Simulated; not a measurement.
# Li₂S: where the heat goes in a short trajectory

The calculation used DFT PBE, scalar-relativistic, plane waves, PAW. Cutoff 420 eV, shifted (0.5, 0.5, 0.5 steps) 2×2×2 k-points, Fermi–Dirac smearing of 0.069 eV. The mesh is coarse. No spin polarisation.

18 atoms start on the lattice sites below (V = 284.5 Å³, 1.02 times the source cell's; static pressure -0.82 GPa, largest force component 0.00 eV/Å) with velocities drawn for 800 K; Nosé–Hoover thermostat aiming at the same temperature, fixed cell, 91 steps of 0.75 fs.

```
Li S
1.0
    -5.74580    2.87290    2.87290
    -2.87290    5.74580   -2.87290
    -5.74580   -2.87290   -2.87290
Li S
12 6
Direct
  0.12500 0.00000 0.62500
  0.29167 0.66667 0.12500
  0.62500 0.00000 0.12500
  0.45833 0.33333 0.62500
  0.95833 0.33333 0.12500
  0.79167 0.66667 0.62500
  0.37500 0.00000 0.87500
  0.54167 0.66667 0.37500
  0.87500 0.00000 0.37500
  0.70833 0.33333 0.87500
  0.20833 0.33333 0.37500
  0.04167 0.66667 0.87500
  0.00000 0.00000 0.00000
  0.16667 0.66667 0.50000
  0.50000 0.00000 0.50000
  0.33333 0.33333 0.00000
  0.83333 0.33333 0.50000
  0.66667 0.66667 0.00000
```

```
t (fs) T (K) kinetic energy (meV/atom) potential energy over the first frame (meV/atom) P with the kinetic part (GPa)
   0.0    800                       97.7                                               0.0                          -0.12
   4.5    751                       91.7                                               6.0                          -0.01
   9.0    620                       75.7                                              22.0                           0.30
  13.5    448                       54.7                                              43.1                           0.69
  18.0    292                       35.7                                              62.2                           1.04
  22.5    204                       24.9                                              73.2                           1.26
  27.0    194                       23.6                                              74.7                           1.30
  31.5    229                       27.9                                              70.7                           1.22
  36.0    268                       32.8                                              66.3                           1.09
  40.5    293                       35.8                                              63.9                           0.95
  45.0    305                       37.2                                              63.2                           0.83
  49.5    317                       38.7                                              62.6                           0.70
  54.0    341                       41.6                                              60.7                           0.59
  58.5    378                       46.2                                              57.4                           0.49
  63.0    425                       51.9                                              53.1                           0.41
  67.5    474                       57.9                                              48.8                           0.38
```

T counts 3N − 3 degrees of freedom. Means over every step of the second half, not only the rows shown: T = 347 K, kinetic energy 42.3 meV/atom, potential energy 59.8 meV/atom, P = 0.69 GPa.

Q: Does the potential energy follow equipartition for harmonic vibrations?

A: In a harmonic crystal each vibration holds as much potential as kinetic energy on average, here 42.3 meV/atom. The run has 59.8, a ratio of 1.41. All modes start in phase at zero potential energy, and slow ones that pass their first turning point in this window can alone give an excess; anharmonic motion or disorder setting in would add to it. So short a run gives a rough mean. T is still well under the temperature that the thermostat aims for.

Q: Split the rise of pressure into the kinetic part and the rest. Can a thermal Grüneisen parameter be estimated?

A: The program counts the kinetic part as N k_B T/V = 0.30 GPa. The pressure lies 1.51 GPa over the static one in all, so the forces add 1.20 GPa. For a harmonic mode with ω ∝ V^(−γ) and an amplitude that scales with the cell, the forces add (2γ − 2/3)U/V, which needs no equipartition; when U equals the kinetic energy K, this and the kinetic part 2K/(3V) sum to the Mie–Grüneisen γE_th/V. With U = N × 59.8 meV, γ = 1/3 + V ΔP_forces/(2U) = 1.33, for harmonic vibrations a mean over the modes weighted by their potential energy, for uniform scaling of the cell (in a layered or otherwise anisotropic crystal this differs from γ under hydrostatic pressure). Most solids fall between 1 and 3, and tetrahedral, framework and layered ones often lower; anharmonic motion and pressure swings in a cell of 18 atoms make this value uncertain by tenths or more. The mean pressure differs by 0.4 GPa between the two halves of this window, worth 0.3 in γ, so slow motion isn't averaged out and the value is a rough guess.

Wall times with 18 atoms in the input: PBE single point, 1.3 s; PBE dynamics run, 46 s. They ran on 4 threads (processor not recorded). Launch command: `dft run input.yaml --threads 4 --pin off --max-ram 5120MiB --backend cpu --events-out ev --progress --plain --runs-dir out`. The times give a sense of scale, and aren't a controlled comparison. The program was a development build.
